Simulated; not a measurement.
Set up this calculation, as the native input.

| Quantity | Value |
| --- | --- |
| Task | band structure |
| Functional | r2SCAN |
| Potentials or basis | all-electron LAPW, scalar-relativistic |
| Cutoff | 344 eV (chosen from the basis error) |
| Basis error allowed | 0.001 eV/atom |
| k mesh | 10 × 10 × 10 |
| Occupations | fermi-dirac, width 0.05 eV |
| Spin | no spin polarisation |

The system is HfN.

```
Hf N
1.0
     0.00000    2.25600    2.25600
     2.25600    0.00000    2.25600
     2.25600    2.25600    0.00000
Hf N
1 1
Direct
  0.00000 0.00000 0.00000
  0.50000 0.50000 0.50000
```

These files were run (other wordings do the same):

input.yaml

```yaml
crystal:
  lattice:
    - [0.0, 2.256, 2.256]
    - [2.256, 0.0, 2.256]
    - [2.256, 2.256, 0.0]
  atoms:
    - { symbol: Hf, position: [0.0, 0.0, 0.0] }
    - { symbol: "N", position: [0.5, 0.5, 0.5] }
kpoints:
  mp_grid: { grid: [10, 10, 10] }
  band_path:
    path:
      - [0.0, 0.0, 0.0]
      - [0.5, 0.0, 0.5]
      - [0.5, 0.25, 0.75]
      - [0.375, 0.375, 0.75]
      - [0.0, 0.0, 0.0]
      - [0.5, 0.5, 0.5]
      - [0.625, 0.25, 0.625]
      - [0.5, 0.25, 0.75]
    npoints: 6
scf:
  occupations: { method: fermi_dirac, width: 0.05 }
hamiltonian:
  xc: r2scan
  pseudopotentials: { kind: all_electron, lapw: { basis_error: 0.001 } }
output:
  forces: true
  stress: true
  eigenvalues: true
```

Potentials or basis: all-electron LAPW, scalar-relativistic.

Command:

```sh
$ dft run input.yaml --threads 1 --pin off --max-ram 3072MiB --backend cpu --events-out ev --progress --plain --runs-dir out
```

Results of the run:

```yaml
Pressure: 2.6 GPa
Band_gap_along_the_path: none (metal or under the smearing width)
```

Caveat: spin-orbit coupling is left out, which moves the levels of the heavy elements.

Run time: 15 s on 1 thread of Intel(R) Xeon(R) Platinum 8488C (Sapphire Rapids), with other jobs on the host, peak memory 0.46 GiB.
